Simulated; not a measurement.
Structure relaxation of CdP₂

Theory: DFT PBE, scalar-relativistic, plane waves, PAW. Cutoff 420 eV, Γ-centred k mesh, Gaussian smearing, no spin polarisation in the final step.

The start is a database structure of CdP₂, space group P4_32_12 (No. 96).

```
CELL_PARAMETERS angstrom
5.31550 0.00000 0.00000
0.00000 5.31550 0.00000
0.00000 0.00000 19.84647
ATOMIC_POSITIONS crystal
Cd 0.34654 0.87304 0.45165
Cd 0.65346 0.12696 0.95165
Cd 0.87304 0.34654 0.54835
Cd 0.37304 0.15346 0.70165
Cd 0.62696 0.84654 0.20165
Cd 0.15346 0.37304 0.29835
Cd 0.84654 0.62696 0.79835
Cd 0.12696 0.65346 0.04835
P 0.52425 0.51975 0.37405
P 0.47575 0.48025 0.87405
P 0.51975 0.52425 0.62595
P 0.01975 0.97575 0.62405
P 0.98025 0.02425 0.12405
P 0.97575 0.01975 0.37595
P 0.02425 0.98025 0.87595
P 0.48025 0.47575 0.12595
P 0.78581 0.30752 0.06547
P 0.19248 0.28581 0.81547
P 0.80752 0.71419 0.31547
P 0.28581 0.19248 0.18453
P 0.71419 0.80752 0.68453
P 0.21419 0.69248 0.56547
P 0.30752 0.78581 0.93453
P 0.69248 0.21419 0.43453
```

Steps on the 6×6×2 mesh (24 atoms). 4 of 5 steps are shown, and the free energy counts from the last. Trial steps that were taken back and renewals of the plane-wave basis can be among the rows.

| step | ΔF (meV/atom) | V (Å³/atom) | P (GPa) | largest force component (eV/Å) |
| --- | --- | --- | --- | --- |
| 1 | 3.0 | 23.36 | 1.58 | 0.211 |
| 2 | 0.4 | 23.87 | 0.20 | 0.121 |
| 3 | 0.1 | 23.90 | 0.01 | 0.019 |
| 5 | 0.0 | 23.90 | 0.00 | 0.005 |

A final relaxation ran on a 6×6×2 mesh. The relaxed crystal, P4_32_12 (No. 96):

Space group P4_32_12 (No. 96). a = 5.358 Å, b = 5.358 Å, c = 19.981 Å, α = 90.00°, β = 90.00°, γ = 90.00°
```csv
atom,site,symmetry,x,y,z
Cd,8b,1,0.3469,0.8727,0.4515
P,8b,1,0.5235,0.5199,0.3741
P,8b,1,0.7869,0.3080,0.0652
```

* Volume per atom: 23.90 Å³
* Density: 4.04 g/cm³
* Energy over the elements: -0.161 eV/atom
* Gap on the 6×6×2 mesh: 1.55 eV

Energies over the elements count from the elements' standard structures at the same level, with no empirical corrections.

The final run used a 6×6×2 mesh on its 24-atom cell and 0.02 eV smearing.

Symmetry constrained the relaxation, so the result can be a saddle point.

Cost: 2 runs of about 7.3 core-minutes in all, on Intel Xeon 6975P-C (Granite Rapids) (shared hosts).